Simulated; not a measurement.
Here is a calculation.

The input input.yaml:

```yaml
crystal:
  lattice:
    - [3.49446173, 0.0, 0.0]
    - [0.0, 3.49446173, 0.0]
    - [0.0, 0.0, 6.11629389]
  atoms:
    - { symbol: Pt, position: [0.0, 0.5, 0.0] }
    - { symbol: Pt, position: [0.5, 0.0, 0.5] }
    - { symbol: S, position: [0.0, 0.0, 0.25] }
    - { symbol: S, position: [0.0, 0.0, 0.75] }
hamiltonian:
  xc: blyp
  pseudopotentials: { kind: paw }
  dispersion: d4
kpoints:
  mp_grid: { grid: [8, 8, 5] }
scf:
  occupations: { method: fermi_dirac, width: 0.05 }
output:
  forces: true
  stress: true
  eigenvalues: true
relax:
  f_tol: 0.01
  max_steps: 40
  cell: { stress_tol: 0.05 }
```

Potentials or basis: built-in PAW.

The run is started by

```bash
$ dft run input.yaml --threads 2 --pin off --max-ram 5632MiB --backend cpu --events-out ev --progress --plain --runs-dir out
```

Task: What does it give for the relaxed volume?

Result: 18.89 Å³/atom.

Task: Predict the relaxed cell.

Result: a = 3.490 Å, b = 3.490 Å, c = 6.204 Å, α = 90.00°, β = 90.00°, γ = 90.00°.

Task: What does it give for the band gap on the k mesh?

Result: 0.35 eV, direct.

Final structure:
```yaml
crystal:
  lattice:
    - [3.48964, 0.00000, 0.00000]
    - [0.00000, 3.48964, 0.00000]
    - [0.00000, 0.00000, 6.20371]
  atoms:
    - { symbol: Pt, position: [0.00000, 0.50000, 0.00000] }
    - { symbol: Pt, position: [0.50000, 0.00000, 0.50000] }
    - { symbol: S, position: [0.00000, 0.00000, 0.25000] }
    - { symbol: S, position: [0.00000, 0.00000, 0.75000] }
```

Caveat: odd divisions of the mesh miss points on the zone boundary, where band edges often lie, so the gap on the mesh can be too wide; the plane-wave basis is chosen anew once the cell has moved, so the energies of steps on either side of that aren't comparable; spin-orbit coupling is left out, which moves the levels of the heavy elements; the PAW data sets come from PBE, with cores solved anew for the run's functional, which leaves a small shift of forces and pressure. A k mesh can miss the band edges.
